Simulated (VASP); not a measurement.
Runs of VASP 6.6.1 on TiPd. Symmetry: Pm-3m, No. 221, cubic system. The conventional cell has a = 3.180 Å, b = 3.180 Å, c = 3.180 Å, α = 90.00°, β = 90.00°, γ = 90.00°. Pd (site symmetry m-3m) has 8 Ti at 2.75 Å as nearest neighbours. Around Ti (site symmetry m-3m) lie 8 Pd at 2.75 Å. 

| task | level | potentials or basis | spin | U | cell | k mesh | cutoff (eV) | smearing | target pressure | LDAUTYPE | hund's J | atoms held fixed (from 0) | other keys | gap on the mesh (eV) | pressure (GPa) |
| --- | --- | --- | --- | --- | --- | --- | --- | --- | --- | --- | --- | --- | --- | --- | --- |
| electron localisation function | r2SCAN | VASP PAW PBE potentials, release 64 (Pd, Ti_pv) | off | - | as given | 8 × 8 × 8 | 520 | methfessel-paxton 0.1 eV | - | - | - | - | ISYM = 1 | none | -3.2 |
| single point | RPBE | VASP PAW PBE potentials, release 64 (Pd, Ti) | off | - | as given | 8 × 8 × 8 | 500 | gaussian 0.02 eV | - | - | - | - | - | none | (a) |
| core levels | LDA+ULG | VASP PAW LDA potentials, release 64 (Pd, Ti_sv) | off | - | atoms moved at random, drawn with an rms of 0.05 Å | 8 × 8 × 8 | 700 | gaussian 0.01 eV | - | - | - | - | ENCUT = 700 | none | -11.1 |
| relaxation of cell and atoms | rev-vdW-DF2 | VASP PAW PBE potentials, release 64 (Pd, Ti) | off | - | relaxed | 8 × 8 × 8 | 580 | methfessel-paxton 0.2 eV | - | - | - | - | - | none | 0.0 |
| relaxation of cell and atoms | revPBE+D2+U | VASP PAW PBE potentials, release 54 (Pd, Ti) | off | Pd d U = 8 eV, Ti d U = 1 eV | relaxed to 5 GPa from: atoms moved at random, drawn with an rms of 0.02 Å | 8 × 8 × 8 | 580 | methfessel-paxton 0.2 eV | 5 GPa | - | - | - | IBRION = 2; POTIM = 0.8; PSTRESS = 50 | none | 5.2 |
| single point | PBE+U | VASP PAW PBE potentials, release 64 (Pd, Ti_pv) | collinear, ferromagnetic start | Pd d U = 3 eV, J = 1.0 eV, Ti d U = 7 eV, J = 1.0 eV | as given | 8 × 8 × 8 | 520 | methfessel-paxton 0.1 eV | - | 2 | 1 | - | - | none | 7.2 |
| relaxation of the atoms | rev-vdW-DF2+U | VASP PAW PBE potentials, release 64 (Pd, Ti_sv) | SOC, no magnetisation | Pd d U = 6.2 eV, Ti d U = 3 eV | atoms relaxed from: cell strained at random at fixed volume | 6 × 6 × 6 | 520 | methfessel-paxton 0.1 eV | - | - | - | [0] | - | - | -7.0 |

**Question.** Estimate the missing entries.

**Answer.** (a) 2.0.

Caveats: the PAW data sets were made with another functional, which shifts forces and pressure a little (some runs); the U is typed as a test and isn't derived for this compound (some runs); atom-pairwise D2, TS and ULG terms overbind metals (some runs); pairwise dispersion overbinds metals, which lowers pressure and volume (some runs); the cell is relaxed towards a set pressure, so the enthalpy falls and the energy may rise (some runs); U without spin polarisation on a metal has little footing (some runs); the relaxation stopped at its first step, so nothing moved (some runs).

A k mesh can miss the band edges, and rows without SOC leave out spin-orbit coupling on Pd.

A gap of «none» marks a metal or a gap under the smearing width.

The runs don't all hold the same shells in valence.

Cost: 7 timed runs behind this (inputs of 2 atoms) needed 24 s to 18 min of wall time each (median 3.8 min), on one MPI rank of AMD EPYC 7R43 (Zen 3). Of these: RPBE single point, 24 s; PBE+U single point, 92 s; rev-vdW-DF2 cell relaxation, 3.8 min; revPBE+D2+U cell relaxation, 10 min; rev-vdW-DF2+U relaxation with spin-orbit coupling, 18 min. Launch command of the longest: `mpirun -np 1 vasp_ncl > vasp.out`. This isn't a like-for-like benchmark. The hosts were shared with other jobs.
